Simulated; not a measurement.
Write the native input for the program that does the following.

- Task: relaxation of cell and atoms
- Functional: r2SCAN
- Potentials or basis: built-in PAW
- Cutoff: 500 eV (not typed: the program's choice for these potentials)
- k mesh: 10 × 10 × 5
- Occupations: fermi-dirac, width 0.05 eV
- Spin: no spin polarisation
- Target pressure: 20 GPa
- Target pressure (GPa): 20

Crystal: CuO (Tenorite).

```
CELL_PARAMETERS angstrom
2.34185 -1.71130 0.00000
2.34185 1.71130 0.00000
-0.85003 0.00000 5.05787
ATOMIC_POSITIONS crystal
Cu 0.50000 0.00000 0.50000
Cu 0.00000 0.50000 0.00000
O 0.41840 0.58160 0.75000
O 0.58160 0.41840 0.25000
```

The input as run:

input.yaml

```yaml
crystal:
  lattice:
    - [2.34185, -1.7113, 0.0]
    - [2.34185, 1.7113, 0.0]
    - [-0.8500274268, 0.0, 5.0578693947]
  atoms:
    - { symbol: Cu, position: [0.5, 0.0, 0.5] }
    - { symbol: Cu, position: [0.0, 0.5, 0.0] }
    - { symbol: O, position: [0.4184, 0.5816, 0.75] }
    - { symbol: O, position: [0.5816, 0.4184, 0.25] }
hamiltonian:
  xc: r2scan
  pseudopotentials: { kind: paw }
kpoints:
  mp_grid: { grid: [10, 10, 5] }
scf:
  occupations: { method: fermi_dirac, width: 0.05 }
output:
  forces: true
  stress: true
  eigenvalues: true
relax:
  f_tol: 0.01
  max_steps: 40
  cell: { stress_tol: 0.05, p_target: 20.0 }
```

Potentials or basis: built-in PAW.

Run with:

```console
$ dft run input.yaml --threads 2 --pin off --max-ram 5632MiB --backend cpu --events-out ev --progress --plain --runs-dir out
```

Results of the run:

| Property | Result |
| --- | --- |
| Relaxed volume | 8.85 Å³/atom |
| Relaxed cell | a = 2.814 Å, b = 2.814 Å, c = 4.999 Å, α = 101.47°, β = 101.47°, γ = 67.00° |
| Space group after relaxing (to 0.05 Å) | C2/c (No. 15) |
| Energy change on relaxing (the enthalpy is what falls) | +77.7 meV/atom |
| Ionic steps | 9 |
| Pressure after relaxing | 20.0 GPa |
| Band gap on the k mesh | none (metal or under the smearing width) |

Caveat: the plane-wave basis is chosen anew once the cell has moved, so the energies of steps on either side of that aren't comparable; the run has no spin polarisation; semilocal functionals often make such compounds metallic where correlation or magnetic order opens a gap, which also shifts bond lengths; the PAW data sets come from PBE, with cores solved anew for the run's functional, which leaves a small shift of forces and pressure.

Wall time 94 s on 2 threads of Arm Neoverse V2, with other jobs on the host, peak memory 0.55 GiB.
